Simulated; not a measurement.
Wanted: the native input for a run.

- Task: band structure
- Functional: r2SCAN
- Potentials or basis: built-in PAW
- Cutoff: 500 eV (not typed: the program's choice for these potentials)
- k mesh: 7 × 7 × 4
- Occupations: fermi-dirac, width 0.05 eV
- Spin: no spin polarisation
- Hubbard terms: Ta d U = 8 eV
- Path: [["G", "Y", "H", "C", "E", "M1", "A", "X", "H1"], ["M", "D", "Z"], ["Y", "D"]]
- Points for each segment of the path: 10
- Hubbard projectors: ortho-atomic (the default)
- Double counting: fll (the default)

The system is Ta2O5.

```
CELL_PARAMETERS angstrom
3.84141 0.00000 0.00000
0.00000 3.86272 0.00000
-1.81894 0.00000 6.52896
ATOMIC_POSITIONS crystal
Ta 0.35047 0.00000 0.20869
Ta 0.64953 0.00000 0.79131
O 0.50000 0.00000 0.50000
O 0.81024 0.00000 0.12938
O 0.18976 0.00000 0.87062
O 0.33788 0.50000 0.20167
O 0.66212 0.50000 0.79833
```

The cell comes from a database or a generator and needn't be the stable form of this composition.

The input as run:

input.yaml

```yaml
crystal:
  lattice:
    - [3.8414080139, 0.0, 0.0]
    - [0.0, 3.86271575, 0.0]
    - [-1.8189421445, 0.0, 6.5289594201]
  atoms:
    - { symbol: Ta, position: [0.35046927, 0.0, 0.20868547] }
    - { symbol: Ta, position: [0.64953073, 0.0, 0.79131453] }
    - { symbol: O, position: [0.5, 0.0, 0.5] }
    - { symbol: O, position: [0.81023943, 0.0, 0.12937875] }
    - { symbol: O, position: [0.18976057, 0.0, 0.87062125] }
    - { symbol: O, position: [0.3378757, 0.5, 0.20167071] }
    - { symbol: O, position: [0.6621243, 0.5, 0.79832929] }
hamiltonian:
  xc: r2scan
  pseudopotentials: { kind: paw }
  hubbard: { sites: [{ species: Ta, l: d, u_eff: 8.0 }] }
kpoints:
  mp_grid: { grid: [7, 7, 4] }
  band_path:
    path:
      - [[0.0, 0.0, 0.0], [0.0, 0.0, 0.5], [-0.4568498656, 0.0, 0.7163226273], [-0.5, 0.0, 0.5], [-0.5, 0.5, 0.5], [-0.5431501344, 0.5, 0.2836773727], [-0.5, 0.5, 0.0], [-0.5, 0.0, 0.0], [-0.5431501344, 0.0, 0.2836773727]]
      - [[-0.4568498656, 0.5, 0.7163226273], [0.0, 0.5, 0.5], [0.0, 0.5, 0.0]]
      - [[0.0, 0.0, 0.5], [0.0, 0.5, 0.5]]
    npoints: 10
scf:
  occupations: { method: fermi_dirac, width: 0.05 }
  n_extra_bands: 17
output:
  forces: true
  stress: true
  eigenvalues: true
  fatbands: false
```

Potentials or basis: built-in PAW.

Run with:

```bash
$ dft run input.yaml --threads 4 --pin off --max-ram 11264MiB --backend cpu --events-out ev --progress --plain --runs-dir out
```

It gave:

The pressure is 3.7 GPa and the largest force is 0.250 eV/Å. The band gap on the k mesh is 4.04 eV, indirect (least direct gap 4.64 eV) and the band gap along the path is 3.98 eV, indirect (least direct gap 4.64 eV).

Caveat: the k mesh misses the band edges, so the gap on the mesh is wider than the one along the path; spin-orbit coupling is left out, which moves the levels of the heavy elements; the PAW data sets come from PBE, with cores solved anew for the run's functional, which leaves a small shift of forces and pressure.

It took 17 s on 4 threads of Arm Neoverse V2, with other jobs on the host, peak memory 0.95 GiB.
